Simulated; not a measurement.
LiCNO (R3m) from a database structure, relaxed with r2SCAN. The symmetry is R3m (No. 160, trigonal); conventional cell a = 3.235 Å, c = 14.248 Å, 10.76 Å³ an atom. Li has 3 N at 2.15 Å and 3 O at 2.27 Å; C has 1 N at 1.18 Å and 1 O at 1.21 Å; N has 1 C at 1.18 Å and 3 Li at 2.15 Å; O has 1 C at 1.21 Å and 3 Li at 2.27 Å.

The axes x, y and z are those of this cell:
```
Li C N O
1.0
     1.61770    0.93398    4.74919
    -1.61770    0.93398    4.74919
     0.00000   -1.86796    4.74919
Li C N O
1 1 1 1
Direct
  0.00658 0.00658 0.00658
  0.49711 0.49711 0.49711
  0.41407 0.41407 0.41407
  0.58224 0.58224 0.58224
```

Unstrained: The PBE gap is indirect, 4.901 eV (T to Γ), below the direct gap of 5.049 eV at Γ. The r2SCAN gap is indirect, 5.354 eV (T to Γ), below the direct gap of 5.511 eV at Γ. HSE06 gives an indirect gap of 6.332 eV, from T to Γ; the least direct gap is 6.495 eV at Γ. Meshes: PBE 10×10×10, r2SCAN 10×10×10, HSE06 6×6×6. Strains are changes of length per length. After each strain the atoms were relaxed again with r2SCAN within the symmetry that the strain leaves, so tilts or polar shifts that break it weren't tested; points keep the names that they have in the unstrained zone. Calculated for a static, non-magnetic cell.

**Question.** Apply epitaxial +0.66 % in the xy plane, free normal strain -0.11 %. How far does the gap move, against the unstrained cell?

**Answer.** PBE: the gap goes from 4.901 to 4.891 eV (-0.010 eV). r2SCAN: the gap goes from 5.354 to 5.342 eV (-0.012 eV). HSE06: the gap goes from 6.332 to 6.319 eV (-0.013 eV). The r2SCAN energy rises by 0.2 meV an atom.

**Question.** Estimate what uniaxial -0.98 % along z, other directions held does to the gap.

**Answer.** PBE: the gap goes from 4.901 to 4.912 eV (+0.011 eV). r2SCAN: the gap goes from 5.354 to 5.363 eV (+0.009 eV). HSE06: the gap goes from 6.332 to 6.344 eV (+0.012 eV). The r2SCAN energy rises by 0.5 meV an atom.

**Question.** Apply uniaxial -3.34 % along y, other directions held. How far does the gap move, against the unstrained cell?

**Answer.** PBE: the gap goes from 4.901 to 4.904 eV (+0.003 eV). r2SCAN: the gap goes from 5.354 to 5.362 eV (+0.008 eV). HSE06: the gap goes from 6.332 to 6.344 eV (+0.012 eV). The r2SCAN energy rises by 2.4 meV an atom.

**Question.** Apply isotropic -5.69 % on every length. How far does the gap move, against the unstrained cell?

**Answer.** PBE: the gap goes from 4.901 to 5.056 eV (+0.155 eV); the edges go from T → Γ to (0.422, 0.458, 0.458) → Γ. r2SCAN: the gap goes from 5.354 to 5.527 eV (+0.173 eV). HSE06: the gap goes from 6.332 to 6.518 eV (+0.186 eV). The r2SCAN energy rises by 54.9 meV an atom.

Coordinates of k points refer to the reciprocal vectors of the primitive cell of the runs.

Wall time of the runs with 4 atoms in the input: PBE single point (5 runs), 2 to 5.5 s each; r2SCAN single point (5 runs), 4.9 to 10 s each; HSE06 single point (5 runs), 35 to 51 s each. They ran on 4 threads of Arm Neoverse V2. Launch command: `dft run input.yaml --threads 4 --pin off --max-ram 4608MiB --backend cpu --events-out ev --progress --plain --runs-dir out`. The times give a sense of scale, and aren't a controlled comparison. The hosts were shared with other jobs. The program was a development build.
